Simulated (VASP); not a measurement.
MnAuO2 under changes of volume

One of the cells (12.334 Å³/atom); the others are scaled copies at fixed shape and fractional positions:

```
Au Mn O
1.0
     2.78410   -1.45576    0.00000
     2.78410    1.45576    0.00000
    -1.41242    0.00000    6.08626
Au Mn O
1 1 2
Cartesian
  0.0000 0.0000 0.0000
  2.0779 0.0000 3.0431
  4.0776 0.0000 4.0433
  0.0782 0.0000 2.0430
```

The cell comes from a database or a generator and needn't be the stable form of this composition.

| Item | Value |
| --- | --- |
| Program | VASP 6.6.1 |
| Functional | PBE |
| Potentials or basis | VASP PAW PBE potentials, release 64 (Au, Mn_pv, O) |
| Cutoff | 520 eV |
| k mesh | 10 × 10 × 5 |
| Occupations | fermi-dirac, width 0.05 eV |
| Spin | collinear spin, ferromagnetic start |
| Starting moments | [0.0, 4.0, 0.0, 0.0] μB |

```csv
volume (Å³/atom),energy over the lowest point (meV/atom),pressure (GPa),moment (μB per cell),largest force (eV/Å)
11.830,50.83,16.0,3.94,0.331
12.082,?,?,?,?
12.334,13.43,7.6,3.98,0.131
12.837,0.00,0.8,4.00,0.039
13.089,0.81,-2.1,4.00,0.110
```

**Question.** What does the run at 12.082 Å³/atom give?

**Answer.** Energy over the lowest point 28.82 meV/atom; pressure 11.6 GPa; moment 3.96 μB per cell; largest force 0.225 eV/Å.

Worked out: A Birch-Murnaghan fit of order 2 (a polynomial in V^(-2/3)) to the other rows has its minimum at 12.92 Å³/atom with B0 = V·E''(V) = 155 GPa at fixed shape and positions, which overstates the stiffness. It gives 28.84 meV/atom at 12.082 Å³/atom, against the run's 28.82, and -dE/dV = 11.8 GPa, against 11.6. A parabola through the other rows of the moment, of slope 0.0807 μB per Å³/atom there, gives 3.96 μB, against the run's 3.96.

Energies are extrapolated to zero smearing.

Caveats: a cell with one magnetic atom can't hold antiferromagnetic order, which such compounds often take.

Time and hardware: 5 timed runs behind this (PBE equation of state; inputs of 4 atoms) needed 5.2 to 12 min of wall time each (median 7.4 min), on one MPI rank of AMD EPYC 7R43 (Zen 3). Launch command: `mpirun -np 1 vasp_std > vasp.out`. The hosts were shared with other jobs, which can slow a run.
